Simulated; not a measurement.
Set up this calculation, as the native input.

```
Task                : band structure
Functional          : LDA
Potentials or basis : all-electron LAPW, scalar-relativistic
Cutoff              : 291 eV (chosen from the basis error)
Basis error allowed : 0.002 eV/atom
k mesh              : 8 × 8 × 4
Occupations         : fermi-dirac, width 0.05 eV
Spin                : no spin polarisation
```

GaAs:

```
As Ga
1.0
     3.99359    0.00000    0.00000
    -1.99680    3.45855    0.00000
     0.00000    0.00000    6.58611
As Ga
2 2
Cartesian
  1.9968 1.1529 5.7564
  0.0000 2.3057 2.4633
  1.9968 1.1529 3.2929
  0.0000 2.3057 6.5860
```

Measurements of this composition are mostly on another form, of space group No. 216.

These files were run (other wordings do the same):

input.yaml

```yaml
crystal:
  lattice:
    - [3.9935904432, 0.0, 0.0]
    - [-1.9967952216, 3.4585507761, 0.0]
    - [0.0, 0.0, 6.58610919]
  atoms:
    - { symbol: As, position: [0.6666666667, 0.3333333333, 0.8740159] }
    - { symbol: As, position: [0.3333333333, 0.6666666667, 0.3740159] }
    - { symbol: Ga, position: [0.6666666667, 0.3333333333, 0.4999841] }
    - { symbol: Ga, position: [0.3333333333, 0.6666666667, 0.9999841] }
kpoints:
  mp_grid: { grid: [8, 8, 4] }
  band_path:
    path:
      - [0.0, 0.0, 0.0]
      - [0.5, 0.0, 0.0]
      - [0.3333333333, 0.3333333333, 0.0]
      - [0.0, 0.0, 0.0]
      - [0.0, 0.0, 0.5]
      - [0.5, 0.0, 0.5]
      - [0.3333333333, 0.3333333333, 0.5]
      - [0.0, 0.0, 0.5]
    npoints: 10
scf:
  occupations: { method: fermi_dirac, width: 0.05 }
hamiltonian:
  xc: lda
  pseudopotentials: { kind: all_electron, lapw: { basis_error: 0.002 } }
output:
  forces: true
  stress: true
  eigenvalues: true
```

Potentials or basis: all-electron LAPW, scalar-relativistic.

Command:

```console
$ dft run input.yaml --threads 2 --pin off --max-ram 6144MiB --backend cpu --events-out ev --progress --plain --runs-dir out
```

Results of the run:

```yaml
Pressure: -2.3 GPa
Band_gap_on_the_k_mesh: 0.24 eV, direct
Band_gap_along_the_path: 0.24 eV, direct
```

It took 57 s on 2 threads of Arm Neoverse V1, with other jobs on the host, peak memory 0.48 GiB.
